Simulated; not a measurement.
## Infrared modes and screening in LaBr₃ (P6_3/m)

Perturbation theory with PBEsol in a PAW code on the PBEsol cell, ground state and force constants on a 6×6×6 mesh. The values are computed, spin-unpolarised, and not measurements.

Space group P6_3/m (No. 176), hexagonal; a = 7.926 Å, c = 4.447 Å in the conventional setting, 30.24 Å³ an atom. La is surrounded by 9 Br at 3.06–3.13 Å; Br is surrounded by 3 La at 3.06–3.13 Å.

```cif
data_structure
_symmetry_space_group_name_H-M 'P 1'
_symmetry_Int_Tables_number 1
_cell_length_a 7.9259
_cell_length_b 7.9259
_cell_length_c 4.4471
_cell_angle_alpha 90.000
_cell_angle_beta 90.000
_cell_angle_gamma 120.000
_cell_volume 241.94
loop_
_atom_site_label
_atom_site_type_symbol
_atom_site_fract_x
_atom_site_fract_y
_atom_site_fract_z
_atom_site_occupancy
La1 La 0.66667 0.33333 0.75000 1
La2 La 0.33333 0.66667 0.25000 1
Br1 Br 0.61413 0.69989 0.75000 1
Br2 Br 0.91424 0.61413 0.25000 1
Br3 Br 0.38587 0.30011 0.25000 1
Br4 Br 0.08576 0.38587 0.75000 1
Br5 Br 0.30011 0.91424 0.75000 1
Br6 Br 0.69989 0.08576 0.25000 1
```

Optical modes without the longitudinal term:
```tsv
ω (cm⁻¹)	degeneracy	IR intensity, summed over the level ((D/Å)²/amu)
73	1	0.00
74	2	0.00
75	1	0.00
103	2	0.00
107	1	0.00
113	2	4.35
115	2	0.00
123	1	11.11
129	1	0.00
129	2	0.00
133	2	11.03
138	2	0.00
144	1	0.00
156	1	0.00
```

All optical modes at Γ are real, from 73 to 156 cm⁻¹ without the longitudinal term; this says nothing of other wave vectors. With the long-range field the highest mode reaches 187 cm⁻¹. Of the real levels 3 are infrared active, the strongest at 123 cm⁻¹.

The clamped-ion dielectric constant comes out as 4.50 along x and y, 4.95 along z. With the ions relaxed, ε⁰ is 8.8 along x and y, 11.4 along z. Born charges, averaged over directions: La +3.99, Br -1.33 e.

For comparison, on the r2SCAN cell the mean ε∞ is 4.45 with PBE (ground state on 6×6×6; least gap 3.00 eV).

The runs are scalar-relativistic, without spin-orbit coupling.

Cost: 6 timed runs behind this took 16 s to 8.9 min of wall time each (median 71 s), on 2 threads of AMD EPYC 7R13 (Zen 3). Among them: PBE band structure (8 atoms), 16 s; PBE relaxation (8 atoms), 45 s; PBEsol relaxation (8 atoms), 54 s; r2SCAN relaxation (8 atoms), 89 s; PBEsol phonon run, 8.9 min. Launch command: `dft run input.yaml --threads 2 --pin off --max-ram 29491MiB --backend cpu --events-out ev --progress --plain --runs-dir out`. Each time covers all that its run computed. The hosts were shared, so the times are rough. The program was a development build.
